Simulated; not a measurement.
# GaS: a relaxation, part 3 of 3

The task: find the equilibrium cell of GaS, and whether it has a gap.

DFT PBE, scalar-relativistic, plane waves, PAW. The steps go on from the part before.

### 4 Second relaxation

File input.yaml:

```yaml
crystal:
  lattice:
    - [3.6297422702, 0.0, 0.0]
    - [-1.8148711351, 3.1434490152, 0.0]
    - [0.0, 0.0, 17.780545422]
  atoms:
    - { symbol: Ga, position: [0.3333333333, 0.6666666667, 0.3195026234] }
    - { symbol: Ga, position: [0.6666666667, 0.3333333333, 0.8195026234] }
    - { symbol: Ga, position: [0.6666666667, 0.3333333333, 0.6804973766] }
    - { symbol: Ga, position: [0.3333333333, 0.6666666667, 0.1804973766] }
    - { symbol: S, position: [0.3333333333, 0.6666666667, 0.88040894] }
    - { symbol: S, position: [0.6666666667, 0.3333333333, 0.38040894] }
    - { symbol: S, position: [0.6666666667, 0.3333333333, 0.11959106] }
    - { symbol: S, position: [0.3333333333, 0.6666666667, 0.61959106] }
basis:
  ecutwfc: 420
kpoints:
  mp_grid: { grid: [12, 12, 2] }
hamiltonian:
  xc: pbe
scf:
  occupations: { method: gaussian, width: 0.02 }
output:
  forces: true
  stress: true
  eigenvalues: true
  write_density: true
  write_potential: true
  elf: true
  volumetric_format: npy
relax:
  adjacent_minimum: "off"
  f_tol: 0.005
  max_steps: 80
  cell: { stress_tol: 0.05 }
```

Run with:

```sh
> dft run input.yaml --threads 4 --pin off --max-ram 8192MiB --backend cpu --events-out ev --progress --plain --runs-dir out
```

Log:

```text
Warning: RAYON_NUM_THREADS=4 ignored (pool sized by the plan → 4); use --threads N
Engine: dft, x86_64-unknown-linux-gnu
Pseudopotentials: kind: paw
Pseudopotential: Ga, paw, valence charge 13, recommended cutoff 420 eV (normal), Ga.paw
Pseudopotential: S, paw, valence charge 6, recommended cutoff 420 eV (normal), S.paw
Functional definition: PBE
  parameter kappa = 0.804
  parameter beta = 0.06672455060314922
  exchange = pbe_x(kappa = kappa, mu = beta*pi^2/3)
  correlation = pbe_c(beta = beta)
Crystal: 8 atoms, lattice volume = 202.874 Å³
Basis set: ecut = 420 eV, 3923 PW (Γ), exchange–correlation on 50×50×240 points (8 copies of the dense FFT grid, shifted against one another)
Bands: 46, of which v1, the nominal top of the filled ones, is band 38 counted from 1 (37 counted from 0)
Symmetry: 24 space group operations
Space group: P63/mmc (ITA 194), of the structure as read, at distance tolerance 5.9e-5 Å
k-points: 38 of 288
Non-local potential: Ga, projectors of the file, l = 0: 2, l = 1: 2, l = 2: 3, l = 3: 1
Non-local potential: S, projectors of the file, l = 0: 2, l = 1: 2, l = 2: 2
PAW form: soft (Blöchl's): semilocal exchange-correlation on the pseudo side does not see the compensation charge
PAW one-centre angular grid: Ga, 590 points (default); XC on 64 Gauss nodes
PAW one-centre angular grid: S, 110 points (default); XC on 64 Gauss nodes
Initial density: superposition of atomic densities (neutral atoms: chi_scale 0, normalization atom), corrected by the library's trained network
Initial wavefunctions: pseudopotential atomic-orbital guess
Functional: x = pbe(κ = 0.804, μ = 0.2195149727645171), c = pbe(β = 0.06672455060314922)
SCF iter   1: F=—  HF=-18745.603727 eV  |F-HF|=—  |Δ(HF+E_count)|=         —  Δρ=1.47e-3  dr2=5.57e-3  ethr=1.77e-3  ⟨swp⟩=7.1  Hψ=6938  notcnv=0
preconditioner: auto → Resta (q_TF=auto, 2.316 Å⁻¹)  ε∞=3.6  [insulator: Δε(μ)=2.017 eV  Ē_g=14.040 eV  σ=0.020 eV  W_gap=1.00  n_scr=54 (ndim 8)  ℏωp=22.7 eV  f_vac=0.175  D(μ)=0.00/eV (n_scr^D=0)  ε∞_Penn≈3.6]
SCF iter   2: F=—  HF=-18745.601387 eV  |F-HF|=—  |Δ(HF+E_count)|=   2.34e-3  Δρ=8.05e-4  dr2=1.31e-3  ethr=7.34e-6  ⟨swp⟩=2.0  Hψ=3628  notcnv=0  defer=143
SCF iter   3: F=—  HF=-18745.601849 eV  |F-HF|=—  |Δ(HF+E_count)|=   4.62e-4  Δρ=2.95e-4  dr2=1.04e-4  ethr=1.72e-6  ⟨swp⟩=2.0  Hψ=3153  notcnv=0  defer=143
SCF iter   4: F=—  HF=-18745.601778 eV  |F-HF|=—  |Δ(HF+E_count)|=   7.15e-5  Δρ=9.21e-5  dr2=1.61e-5  ethr=1.37e-7  ⟨swp⟩=2.0  Hψ=3048  notcnv=0  defer=143
SCF iter   5: F=—  HF=-18745.601818 eV  |F-HF|=—  |Δ(HF+E_count)|=   4.06e-5  Δρ=3.20e-5  dr2=2.67e-6  ethr=2.12e-8  ⟨swp⟩=2.0  Hψ=2136  notcnv=0  defer=143
SCF iter   6: F=—  HF=-18745.601822 eV  |F-HF|=—  |Δ(HF+E_count)|=   3.63e-6  Δρ=1.01e-5  dr2=3.72e-7  ethr=3.52e-9  ⟨swp⟩=2.0  Hψ=2288  notcnv=0  defer=143
SCF iter   7: F=-18745.601822 eV  HF=-18745.601822 eV  |F-HF|=3.82e-8  |Δ(HF+E_count)|=   2.15e-7  Δρ=3.69e-6  dr2=3.65e-8  ethr=1.32e-10  ⟨swp⟩=14.1  Hψ=12490  notcnv=0
SCF 1 converged in 7 iterations: F = -18745.601822 eV  dr2 = 3.65e-8
relax step   1: F+E_penalty+E_count = -18745.60182199 eV  Δ(F+E_penalty+E_count) = +0.000e0 eV  max|allowed force component| = 3.906e-4 eV/Å  Δτ_max = 0.0000 Å  P = -0.000 GPa  Ω = 202.874 Å³  (7 SCF iters, dr2 threshold 1.00e-7 eV, accepted)
Initial density: handed on by an earlier stage of this run
Initial wavefunctions: pseudopotential atomic-orbital guess (no wavefunctions were taken with the density)
iter 1 solved again at ethr=1.14e-7 eV; its pass at ethr=3.10e-3 eV (dr2=8.66e-5 eV) is discarded
SCF iter   1: F=—  HF=-18745.601796 eV  |F-HF|=—  |Δ(HF+E_count)|=         —  Δρ=3.65e-6  dr2=3.55e-8  ethr=1.14e-7  ⟨swp⟩=3.6  Hψ=12175  notcnv=0
preconditioner: auto → Resta (q_TF=auto, 2.316 Å⁻¹)  ε∞=3.6  [insulator: Δε(μ)=2.027 eV  Ē_g=14.044 eV  σ=0.020 eV  W_gap=1.00  n_scr=54 (ndim 8)  ℏωp=22.7 eV  f_vac=0.174  D(μ)=0.00/eV (n_scr^D=0)  ε∞_Penn≈3.6]
SCF iter   2: F=—  HF=-18745.601822 eV  |F-HF|=—  |Δ(HF+E_count)|=   2.59e-5  Δρ=2.41e-6  dr2=1.55e-8  ethr=4.67e-11  ⟨swp⟩=2.7  Hψ=3368  notcnv=0
SCF iter   3: F=—  HF=-18745.601822 eV  |F-HF|=—  |Δ(HF+E_count)|=   2.37e-8  Δρ=1.13e-6  dr2=2.58e-9  ethr=2.03e-11  ⟨swp⟩=2.0  Hψ=3192  notcnv=0
SCF iter   4: F=—  HF=-18745.601822 eV  |F-HF|=—  |Δ(HF+E_count)|=  6.73e-10  Δρ=5.16e-7  dr2=5.75e-10  ethr=3.39e-12  ⟨swp⟩=2.0  Hψ=3169  notcnv=0
SCF iter   5: F=—  HF=-18745.601822 eV  |F-HF|=—  |Δ(HF+E_count)|=  2.47e-10  Δρ=2.51e-7  dr2=1.02e-10  ethr=1.00e-12  ⟨swp⟩=2.0  Hψ=3190  notcnv=0
SCF iter   6: F=-18745.601822 eV  HF=-18745.601822 eV  |F-HF|=7.28e-12  |Δ(HF+E_count)|=  3.64e-11  Δρ=7.26e-8  dr2=1.17e-11  ethr=1.00e-12  ⟨swp⟩=6.3  Hψ=9120  notcnv=0
SCF 2 converged in 6 iterations: F = -18745.601822 eV  dr2 = 1.17e-11
relax step   2: F+E_penalty+E_count = -18745.60182200 eV  Δ(F+E_penalty+E_count) = -1.171e-8 eV  max|allowed force component| = 4.171e-4 eV/Å  Δτ_max = 0.0000 Å  P = -0.000 GPa  Ω = 202.874 Å³  stress off target by 1.56e-3 GPa  SCF on the basis re-selected at this cell (its energy is not comparable with the rows above)  (6 SCF iters)
basis re-selected at this cell: Δ(F+E_penalty+E_count) = -1.171e-8 eV, ΔP = +0.000 GPa vs the last step (what re-selecting the basis moved, of the pressure what is left beyond the Pulay correction that the steps carried, after the strain that the cell walked since its last selection, with what the two solves' SCF thresholds leave and, on support functions, any second-order correction that the steps lacked; it is no measure of the basis error at this ecutwfc). This SCF's stress stands 1.56e-3 GPa from its target on what of the cell is left free (relax.cell.stress_tol is 5.00e-2 GPa) and its largest allowed force component is 4.17e-4 eV/Å (relax.f_tol is 5.00e-3 eV/Å): within both
SCF converged after 6 iterations
Free energy (F): -18745.601822 eV
Harris-Foulkes:  -18745.601822 eV  (|F-HF|=7.28e-12)
Internal energy: -18745.601822 eV  (E = F + TS)
E sigma→0 (E₀):  -18745.601822 eV
Fermi energy:    5.101596 eV
--- Per-component energies (eV) ---
  E_band       = -447.196295
  E_kinetic    = 885.304459
  E_local      = -12216.404672  (includes V_loc(G=0)·N_el)
  E_nonlocal   = 1815.280014
  E_hartree    = 5657.683004
  E_xc         = -661.930855
  E_vxc        = -577.790779  (∫ρ·V_xc dr)
  E_paw        = -10359.027950  (= ΣΔE_a)
  E_vpaw       = -1668.951019  (= ΣTr[D̂ρ^β])
  E_aug_tail   = -0.000429  (compensation charges beyond the density's cutoff)
  E_ewald      = -3866.505393
  E_smearing   = -0.000000  (= −TS)
  E_closure    = -0.000000  (closes the sum)
  Σ components = -18745.601822   (vs F -18745.601822, Δ=0.00e0)
--- Forces (eV/Å), atoms counted from 1 ---
  atom   1  Ga    -0.00000000     0.00000000     0.00000649
  atom   2  Ga     0.00000000    -0.00000000     0.00000649
  atom   3  Ga     0.00000000    -0.00000000    -0.00000649
  atom   4  Ga     0.00000000     0.00000000    -0.00000649
  atom   5  S      0.00000000     0.00000000    -0.00041711
  atom   6  S     -0.00000000    -0.00000000    -0.00041711
  atom   7  S     -0.00000000    -0.00000000     0.00041711
  atom   8  S     -0.00000000     0.00000000     0.00041711
  max |Σ_I F_I| component: 4.16e-17 eV/Å
--- Stress (GPa, compression-positive) ---
        0.000327       0.000000      -0.000000
       -0.000000       0.000327       0.000000
       -0.000000       0.000000      -0.001562
  P = ⅓ Tr σ = -0.0003 GPa (-0.003 kbar)
--- Band table (eV; the first three rows and the last of 38) ---
  k-point 0: bands = ["-10.3664", "-10.3662", "-10.2480", "-10.2480", "-10.2480", "-10.2480", "-10.1977", "-10.1977", "-10.1977", "-10.1977", "-10.1695", "-10.1695", "-10.1695", "-10.1695", "-10.0903", "-10.0890", "-10.0252", "-10.0252", "-10.0252", "-10.0252", "-9.3771", "-9.3584", "-9.0938", "-9.0732", "-2.0720", "-1.9930", "0.5042", "0.7795", "2.9755", "2.9755", "2.9840", "2.9840", "3.0712", "3.0712", "3.0800", "3.0800", "3.5568", "4.0564", "6.1149", "6.4456", "7.3545", "7.3696", "9.1407", "9.1407", "9.1534", "9.1534"]
  k-point 1: bands = ["-10.3663", "-10.3663", "-10.2480", "-10.2480", "-10.2480", "-10.2480", "-10.1977", "-10.1977", "-10.1977", "-10.1977", "-10.1696", "-10.1696", "-10.1696", "-10.1696", "-10.0896", "-10.0896", "-10.0252", "-10.0252", "-10.0252", "-10.0252", "-9.3681", "-9.3681", "-9.0832", "-9.0832", "-2.0336", "-2.0336", "0.6370", "0.6370", "2.9796", "2.9796", "2.9796", "2.9796", "3.0758", "3.0758", "3.0758", "3.0758", "3.7990", "3.7990", "6.2946", "6.2946", "7.3619", "7.3619", "9.1470", "9.1470", "9.1470", "9.1470"]
  k-point 2: bands = ["-10.3711", "-10.3708", "-10.2650", "-10.2648", "-10.2456", "-10.2456", "-10.2342", "-10.2336", "-10.1937", "-10.1937", "-10.1716", "-10.1716", "-10.1681", "-10.1681", "-10.0770", "-10.0763", "-10.0257", "-10.0257", "-10.0129", "-10.0128", "-9.2864", "-9.2681", "-9.0162", "-8.9959", "-2.0235", "-1.9490", "0.5177", "0.7613", "2.4661", "2.5056", "2.5897", "2.6385", "2.8672", "2.8769", "2.9751", "2.9853", "3.6665", "4.0879", "6.5343", "6.8198", "7.7262", "7.7445", "8.7956", "8.8731", "9.2738", "9.2843"]
  k-point 37: bands = ["-10.4979", "-10.4979", "-10.4372", "-10.4372", "-10.2946", "-10.2946", "-10.2491", "-10.2491", "-10.1747", "-10.1747", "-10.1521", "-10.1521", "-10.1457", "-10.1457", "-10.0574", "-10.0574", "-10.0536", "-10.0536", "-9.9053", "-9.9053", "-7.5179", "-7.5179", "-7.4246", "-7.4246", "-2.6408", "-2.6408", "-1.7572", "-1.7572", "-0.1836", "-0.1836", "0.1975", "0.1975", "1.7238", "1.7238", "2.3272", "2.3272", "2.5661", "2.5661", "6.6667", "6.6667", "7.6486", "7.6486", "8.8687", "8.8687", "9.6847", "9.6847"]
--- Relaxed structure (1 steps of the walk, 1 accepted, 1 SCFs on fresh bases) ---
  F+E_penalty+E_count = -18745.60182200 eV   max|allowed force component| = 4.171e-4 eV/Å   (the final SCF, on the basis selected at the relaxed cell)
  cell:  # Å, volume = 202.8744 Å³
    - [3.629742270209584, 0.0, 0.0]
    - [-1.814871135104792, 3.1434490151917, 0.0]
    - [0.0, 0.0, 17.780545422]
  atoms:
    - { symbol: Ga, position: [0.3333333333333333, 0.6666666666666666, 0.3195026234] }
    - { symbol: Ga, position: [0.6666666666666666, 0.3333333333333333, 0.8195026233999999] }
    - { symbol: Ga, position: [0.6666666666666666, 0.3333333333333333, 0.6804973766] }
    - { symbol: Ga, position: [0.3333333333333333, 0.6666666666666666, 0.18049737659999998] }
    - { symbol: S, position: [0.3333333333333333, 0.6666666666666666, 0.88040894] }
    - { symbol: S, position: [0.6666666666666666, 0.3333333333333333, 0.38040894] }
    - { symbol: S, position: [0.6666666666666666, 0.3333333333333333, 0.11959106] }
    - { symbol: S, position: [0.3333333333333333, 0.6666666666666666, 0.6195910599999999] }
```

It took 5.9 s on 4 threads of AMD EPYC 9R45 (Zen 5), shared host; peak memory 0.8 GiB.

The steps of the relaxation:

```csv
step,E - E(step 1) (eV/cell),largest force component (eV/Å),pressure (GPa),volume (Å³)
1,0.0000,0.0004,0.00,202.87
2,0.0000,0.0004,0.00,202.87
```

Step 1 is the start. Step 2 repeats the geometry before it on a plane-wave basis chosen anew for that cell, so its energy need not be comparable with the rows above.

|  | before | after | change |
| --- | --- | --- | --- |
| a (Å) | 3.630 | 3.630 | 0.0 % |
| b (Å) | 3.630 | 3.630 | 0.0 % |
| c (Å) | 17.781 | 17.781 | 0.0 % |
| volume (Å³/atom) | 25.36 | 25.36 | 0.0 % |
| shortest distance (Å) | 2.359 | 2.359 | 0.0 % |
| space group (0.01 Å) | P6_3/mmc | P6_3/mmc | same |

Forces and stress were held to the start's 24 operations: a distortion of lower symmetry was not tested.

Density in a lattice plane of the grid's cell (edges 3.63 and 17.78 Å, at 0.333 of the third edge), which holds Ga and S.

Ten even steps from '0' (-0.01 e/Å³) to '9' (13.82 e/Å³):
```
000000
000000
000020
000090
000000
000090
000020
000000
000000
000000
000000
000000
000000
000000
000000
000000
000000
000000
000000
000000
```
Columns run along the first of these edges and rows up along the second, over one cell in 6 and 20 even steps from the bottom left corner. Atoms in the plane (fractional): Ga at (0.67, 0.82), Ga at (0.67, 0.68), S at (0.67, 0.38), S at (0.67, 0.12).

ELF in the same plane.

Values, 12 rows by 6 columns:
```
0.55 0.71 0.54 0.14 0.05 0.12
0.39 0.52 0.39 0.16 0.03 0.17
0.33 0.04 0.33 0.71 0.70 0.72
0.39 0.52 0.40 0.16 0.04 0.17
0.56 0.72 0.54 0.14 0.05 0.12
0.00 0.01 0.00 0.02 0.05 0.02
0.56 0.04 0.54 0.89 0.91 0.90
0.39 0.20 0.40 0.76 0.76 0.77
0.33 0.55 0.33 0.06 0.02 0.05
0.39 0.20 0.40 0.77 0.76 0.77
0.55 0.04 0.54 0.89 0.90 0.89
0.00 0.00 0.00 0.01 0.03 0.01
```
Columns run along the first of these edges and rows up along the second, over one cell in 6 and 12 even steps from the bottom left corner. Atoms in the plane (fractional): Ga at (0.67, 0.82), Ga at (0.67, 0.68), S at (0.67, 0.38), S at (0.67, 0.12).

Both are smooth fields of the valence electrons: close to the nuclei they are not physical.

Outside the cores ELF peaks at 0.95 beside S, off the lines to its neighbours, 0.9 Å from S; 0.88 on the S–Ga line, 0.8 Å from S; 0.74 between the atoms, 1.3 Å from Ga.

### 5 Changing settings: n_extra_bands 1

Edit input.yaml of step 4 so:

```diff
@@ -22,14 +22,6 @@
   occupations: { method: gaussian, width: 0.02 }
+  n_extra_bands: 1
 output:
   forces: true
+  eigenvalues: true
   stress: true
-  eigenvalues: true
-  write_density: true
-  write_potential: true
-  elf: true
-  volumetric_format: npy
-relax:
-  adjacent_minimum: "off"
-  f_tol: 0.005
-  max_steps: 80
-  cell: { stress_tol: 0.05 }
```

Run with:

```sh
> dft run input.yaml --threads 4 --pin off --max-ram 8192MiB --backend cpu --events-out ev --progress --plain --runs-dir out
```

Log:

```text
Warning: RAYON_NUM_THREADS=4 ignored (pool sized by the plan → 4); use --threads N
scf.n_extra_bands = 1 over 38 filled bands (N_el = 76.0): the run solves 39 bands
[... 9 set-up lines as earlier in the session ...]
Crystal: 8 atoms, lattice volume = 202.874 Å³
Basis set: ecut = 420 eV, 3923 PW (Γ), exchange–correlation on 50×50×240 points (8 copies of the dense FFT grid, shifted against one another)
Bands: 39, of which v1, the nominal top of the filled ones, is band 38 counted from 1 (37 counted from 0)
[... 2 set-up lines as earlier in the session ...]
k-points: 38 of 288
[... 8 set-up lines as earlier in the session ...]
SCF iter   1: F=—  HF=-18745.603406 eV  |F-HF|=—  |Δ(HF+E_count)|=         —  Δρ=1.49e-3  dr2=5.57e-3  ethr=1.77e-3  ⟨swp⟩=6.0  Hψ=6228  notcnv=0
preconditioner: auto → Resta (q_TF=auto, 2.316 Å⁻¹)  ε∞=4.1  [insulator: Δε(μ)=2.017 eV  Ē_g=12.814 eV  σ=0.020 eV  W_gap=1.00  n_scr=54 (ndim 8)  ℏωp=22.7 eV  f_vac=0.175  D(μ)=0.00/eV (n_scr^D=0)  ε∞_Penn≈4.1]
SCF iter   2: F=—  HF=-18745.601391 eV  |F-HF|=—  |Δ(HF+E_count)|=   2.02e-3  Δρ=7.91e-4  dr2=1.41e-3  ethr=7.33e-6  ⟨swp⟩=2.0  Hψ=3414  notcnv=0
SCF iter   3: F=—  HF=-18745.601829 eV  |F-HF|=—  |Δ(HF+E_count)|=   4.38e-4  Δρ=2.54e-4  dr2=7.91e-5  ethr=1.85e-6  ⟨swp⟩=2.0  Hψ=2960  notcnv=0
SCF iter   4: F=—  HF=-18745.601799 eV  |F-HF|=—  |Δ(HF+E_count)|=   2.97e-5  Δρ=8.81e-5  dr2=1.57e-5  ethr=1.04e-7  ⟨swp⟩=2.0  Hψ=2926  notcnv=0
SCF iter   5: F=—  HF=-18745.601820 eV  |F-HF|=—  |Δ(HF+E_count)|=   2.08e-5  Δρ=2.39e-5  dr2=1.63e-6  ethr=2.07e-8  ⟨swp⟩=2.0  Hψ=2086  notcnv=0
SCF iter   6: F=—  HF=-18745.601822 eV  |F-HF|=—  |Δ(HF+E_count)|=   1.62e-6  Δρ=9.18e-6  dr2=2.47e-7  ethr=2.14e-9  ⟨swp⟩=2.3  Hψ=2910  notcnv=0
SCF iter   7: F=-18745.601822 eV  HF=-18745.601822 eV  |F-HF|=2.77e-8  |Δ(HF+E_count)|=   2.15e-7  Δρ=2.96e-6  dr2=2.86e-8  ethr=1.32e-10  ⟨swp⟩=4.3  Hψ=5537  notcnv=0
SCF 1 converged in 7 iterations: F = -18745.601822 eV  dr2 = 2.86e-8
SCF converged after 7 iterations
Free energy (F): -18745.601822 eV
Harris-Foulkes:  -18745.601822 eV  (|F-HF|=2.77e-8)
Internal energy: -18745.601822 eV  (E = F + TS)
E sigma→0 (E₀):  -18745.601822 eV
Fermi energy:    5.101617 eV
--- Per-component energies (eV) ---
  E_band       = -447.196477
  E_kinetic    = 885.303819
  E_local      = -12216.408744  (includes V_loc(G=0)·N_el)
  E_nonlocal   = 1815.279789
  E_hartree    = 5657.687563
  E_xc         = -661.930715
  E_vxc        = -577.790617  (∫ρ·V_xc dr)
  E_paw        = -10359.027712  (= ΣΔE_a)
  E_vpaw       = -1668.951356  (= ΣTr[D̂ρ^β])
  E_aug_tail   = -0.000429  (compensation charges beyond the density's cutoff)
  E_ewald      = -3866.505393
  E_smearing   = -0.000000  (= −TS)
  E_closure    = 0.000000  (closes the sum)
  Σ components = -18745.601822   (vs F -18745.601822, Δ=0.00e0)
--- Forces (eV/Å), atoms counted from 1 ---
  atom   1  Ga     0.00000000     0.00000000     0.00000020
  atom   2  Ga     0.00000000    -0.00000000     0.00000020
  atom   3  Ga    -0.00000000    -0.00000000    -0.00000020
  atom   4  Ga     0.00000000     0.00000000    -0.00000020
  atom   5  S      0.00000000     0.00000000    -0.00039913
  atom   6  S     -0.00000000    -0.00000000    -0.00039913
  atom   7  S     -0.00000000    -0.00000000     0.00039913
  atom   8  S     -0.00000000     0.00000000     0.00039913
  max |Σ_I F_I| component: 4.63e-17 eV/Å
--- Stress (GPa, compression-positive) ---
        0.000188       0.000000       0.000000
       -0.000000       0.000188       0.000000
        0.000000       0.000000      -0.001563
  P = ⅓ Tr σ = -0.0004 GPa (-0.004 kbar)
--- Band table (eV; the first three rows and the last of 38) ---
  k-point 0: bands = ["-10.3665", "-10.3662", "-10.2480", "-10.2480", "-10.2480", "-10.2480", "-10.1977", "-10.1977", "-10.1977", "-10.1977", "-10.1696", "-10.1696", "-10.1696", "-10.1696", "-10.0903", "-10.0890", "-10.0252", "-10.0252", "-10.0252", "-10.0252", "-9.3771", "-9.3584", "-9.0938", "-9.0732", "-2.0720", "-1.9930", "0.5042", "0.7796", "2.9755", "2.9755", "2.9840", "2.9840", "3.0712", "3.0712", "3.0800", "3.0800", "3.5568", "4.0565", "6.1149"]
  k-point 1: bands = ["-10.3663", "-10.3663", "-10.2480", "-10.2480", "-10.2480", "-10.2480", "-10.1977", "-10.1977", "-10.1977", "-10.1977", "-10.1696", "-10.1696", "-10.1696", "-10.1696", "-10.0897", "-10.0897", "-10.0252", "-10.0252", "-10.0252", "-10.0252", "-9.3681", "-9.3681", "-9.0832", "-9.0832", "-2.0336", "-2.0336", "0.6370", "0.6370", "2.9796", "2.9796", "2.9796", "2.9796", "3.0758", "3.0758", "3.0758", "3.0758", "3.7990", "3.7990", "6.2946"]
  k-point 2: bands = ["-10.3711", "-10.3708", "-10.2650", "-10.2648", "-10.2456", "-10.2456", "-10.2342", "-10.2336", "-10.1937", "-10.1937", "-10.1716", "-10.1716", "-10.1681", "-10.1681", "-10.0770", "-10.0763", "-10.0257", "-10.0257", "-10.0129", "-10.0128", "-9.2863", "-9.2681", "-9.0162", "-8.9958", "-2.0235", "-1.9490", "0.5177", "0.7613", "2.4661", "2.5056", "2.5897", "2.6385", "2.8672", "2.8769", "2.9751", "2.9853", "3.6666", "4.0880", "6.5343"]
  k-point 37: bands = ["-10.4979", "-10.4979", "-10.4372", "-10.4372", "-10.2946", "-10.2946", "-10.2491", "-10.2491", "-10.1747", "-10.1747", "-10.1522", "-10.1522", "-10.1457", "-10.1457", "-10.0574", "-10.0574", "-10.0536", "-10.0536", "-9.9053", "-9.9053", "-7.5178", "-7.5178", "-7.4246", "-7.4246", "-2.6408", "-2.6408", "-1.7573", "-1.7573", "-0.1836", "-0.1836", "0.1975", "0.1975", "1.7238", "1.7238", "2.3272", "2.3272", "2.5661", "2.5661", "6.6667"]
```

Run time: 2.1 s. Hardware: 4 threads of AMD EPYC 9R45 (Zen 5), shared host; peak memory 0.74 GiB.

| run | ending | energy change | pressure (GPa) | gap (eV) | force (eV/Å) | cycles | time |
| --- | --- | --- | --- | --- | --- | --- | --- |
| step 4 | converged | 0 | 0.0 | 2.03 | 0.00 | - | 5.9 s |
| variant | converged | 0.0 meV/atom | 0.0 | 2.03 | 0.00 | 7 | 2.1 s |

With the changed band count the energy agrees within 0.5 meV/atom.

### 6 Summary of results

The summary covers parts 1 to 3. Changes of volume or cell count from the first structure of part 1.

| quantity | value |
| --- | --- |
| relaxed cell | a = 3.630 Å, b = 3.630 Å, c = 17.781 Å, α = 90.00°, β = 90.00°, γ = 120.00° |
| space group (0.01 Å) | P6_3/mmc (No. 194) |
| volume | 25.36 Å³/atom |
| formation energy (elements from runs with the same settings, not shown) | -0.66 eV/atom |
| energy, smearing taken to zero | -2343.2002 eV/atom |
| gap on the mesh | 2.03 eV |
| remaining pressure | 0.00 GPa |
| step 5, run with n_extra_bands 1 (against step 4) | 0.0 meV/atom |

In words: The cell grew by 13.3 % in volume on relaxing. The shape changed too: the edges of the input's cell moved by +1.0, +1.0, +11.0 %. The mesh shows a gap of 2.03 eV.  Layers here are held mostly by dispersion, which this level lacks, so their spacing and the stiffness across them are unreliable there.

These are semilocal Kohn-Sham gaps, which aren't the measured quantity. Such gaps usually fall short of the measured ones.
